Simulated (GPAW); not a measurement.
Runs of GPAW 26.7.0 on ScF3. It takes space group Pm-3m (No. 221, cubic). Conventional cell: a = 4.012 Å, b = 4.012 Å, c = 4.012 Å, α = 90.00°, β = 90.00°, γ = 90.00°. Sc (site symmetry m-3m) is surrounded by 6 F at 2.01 Å. F (site symmetry 4/mmm) is surrounded by 2 Sc at 2.01 Å. 

| task | level | potentials or basis | k mesh | cutoff (eV) | maxiter | band path | band points | older calculator (legacy_gpaw) | eigensolver | other keys | mesh quality | gap on the mesh (eV) | pressure (GPa) | V0 of scaled cells (Å³/atom) | B0 (GPa) |
| --- | --- | --- | --- | --- | --- | --- | --- | --- | --- | --- | --- | --- | --- | --- | --- |
| single point | PBE | GPAW PAW data sets (gpaw-data 1.2.1), pw | 6 × 6 × 6 | 1200 | 60 | - | - | - | - | several, not listed | not flagged | 6.33 | 3.3 | - | - |
| band structure | PW91 | PAW data sets generated in the run's folder for this functional, pw | 6 × 6 × 6 | 800 | 150 | GXMGRX,MR | 100 | - | - | - | not flagged | 6.32 | 1.7 | - | - |
| band structure | PBE | GPAW PAW data sets (gpaw-data 1.2.1), pw | 6 × 6 × 6 | 800 | 150 | GXMGRX,MR | 60 | - | - | - | not flagged | 6.33 | 2.2 | - | - |
| equation of state | LDA | the program's PAW data sets (release 1.2.1) made for this functional, pw | 6 × 6 × 6 | 800 | 150 | - | - | - | - | - | not flagged | - | - | (c) | (b) |
| band structure | optB88-vdW | GPAW PAW data sets (gpaw-data 1.2.1), pw | 6 × 6 × 6 | 800 | 150 | GXMGRX,MR | 60 | yes | - | - | not flagged | 6.31 | - | - | - |
| equation of state | RPBE+D4 | the program's PAW data sets (release 1.2.1) made for this functional, pw | 6 × 6 × 6 | 800 | 150 | - | - | - | - | - | not flagged | - | - | 16.93 | 89 |
| band structure | OLYP | PAW data sets generated in the run's folder for this functional, pw | 6 × 6 × 6 | 800 | 150 | GXMGRX,MR | 100 | - | davidson | - | not flagged | 6.40 | 5.2 | - | - |
| band structure | WC | PAW data sets generated in the run's folder for this functional, pw | 6 × 6 × 6 | 800 | 150 | GXMGRX,MR | 80 | - | - | - | not flagged | 6.27 | -0.4 | - | - |
| one-shot levels of the hybrid HSE06 | PBE | GPAW PAW data sets (gpaw-data 1.2.1), pw | 3 × 3 × 3 | 600 | 150 | - | - | - | - | - | coarse | 6.46 | 3.5 | - | - |
| equation of state | BLYP | PAW data sets generated in the run's folder for this functional, pw | 6 × 6 × 6 | 800 | 150 | - | - | - | davidson | - | not flagged | - | - | (a) | 88 |
| band structure | LDA | PAW data sets generated in the run's folder for this functional, pw | 6 × 6 × 6 | 800 | 150 | GXMGRX,MR | 60 | - | - | - | not flagged | 6.20 | -4.8 | - | - |

Alike in all rows: no spin polarisation; cell as given; smearing fermi-dirac 0.05 eV.

Question: Estimate the missing entries.

Answer: (a) 16.91; (b) 105; (c) 15.63.

Caveats: some runs use coarse meshes; the PAW data sets were made with another functional, which shifts forces and pressure a little (some runs); the cutoff is short for stress and forces, so pressures can be off by a GPa or more (some runs); energy and the plain gap are those of the semilocal run (some runs); the hybrids' values are one shot on its orbitals and mesh (some runs); an odd mesh through Γ misses points on the zone boundary, where band edges often lie (some runs).

Run times: 11 timed runs behind this (inputs of 4 atoms) needed 81 s to 10 min of wall time each (median 3.1 min), on one thread of Arm Neoverse V1. Of these: PBE single point, 81 s; LDA band structure, 2.1 min; optB88-vdW band structure, 2.7 min; PW91 band structure, 3.1 min; OLYP band structure, 4.2 min; RPBE+D4 equation of state, 4.5 min. The times give a sense of scale, and aren't a controlled comparison. The hosts were shared with other jobs.
